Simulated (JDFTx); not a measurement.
Here is a JDFTx 1.7.0 (patched build) calculation.

Fe.in

```
lattice \
   -1.4430000000     1.4430000000     1.4430000000 \
    1.4430000000    -1.4430000000     1.4430000000 \
    1.4430000000     1.4430000000    -1.4430000000
latt-scale 1.889726124626 1.889726124626 1.889726124626
coords-type Lattice
ion Fe     0.0000000000     0.0000000000     0.0000000000 1

ion-species pseudo/Fe.upf
elec-cutoff 45
elec-ex-corr gga-PBE
kpoint-folding 10 10 10
elec-smearing Fermi 0.0018374661
elec-n-bands 14
electronic-SCF nIterations 100 energyDiffThreshold 1e-09
electronic-minimize nIterations 30 energyDiffThreshold 1e-7
forces-output-coords Cartesian
lattice-minimize nIterations 40 energyDiffThreshold 1e-6

dump-name run.$VAR
dump End Ecomponents EigStats BandEigs Kpoints Forces Stress
```

Potentials or basis: PseudoDojo-SR-PBE-0.5-standard with smoothed tails.

The run is started by

```bash
$ jdftx -c 1 -i Fe.in -o Fe.out
```

Task: Predict the space group after relaxing (to 0.05 Å).

Result: Im-3m (No. 229).

Task: What does it give for the relaxed volume?

Result: 10.48 Å³/atom.

Task: What does it give for the relaxed cell?

Result: a = 2.388 Å, b = 2.388 Å, c = 2.388 Å, α = 109.47°, β = 109.47°, γ = 109.47°.

Task: Estimate the band gap on the k mesh.

Result: None (metal or under the smearing width).

The path:
```
step  energy change (eV)  largest force (eV/Å)  pressure (GPa)  volume (Å³)
   1              0.0000                0.0000          -26.93        12.02
   2             -0.0642                0.0000          -21.57        11.60
   3             -0.1440                0.0000            4.62        10.31
   4             -0.1464                0.0000           -0.08        10.49
   5             -0.1464                0.0000           -0.01        10.48
   6             -0.1464                0.0000            0.00        10.48
```

Caveat: the plane waves are those of the starting cell, so after so large a change of volume the result is rough; the run has no spin polarisation. Spin polarisation is off, so any magnetic state and its effect on volume and gap are missing.

Run time: the PBE cell relaxation behind this took 69 s of wall time on one thread of Arm Neoverse V2. The host was shared with other jobs.
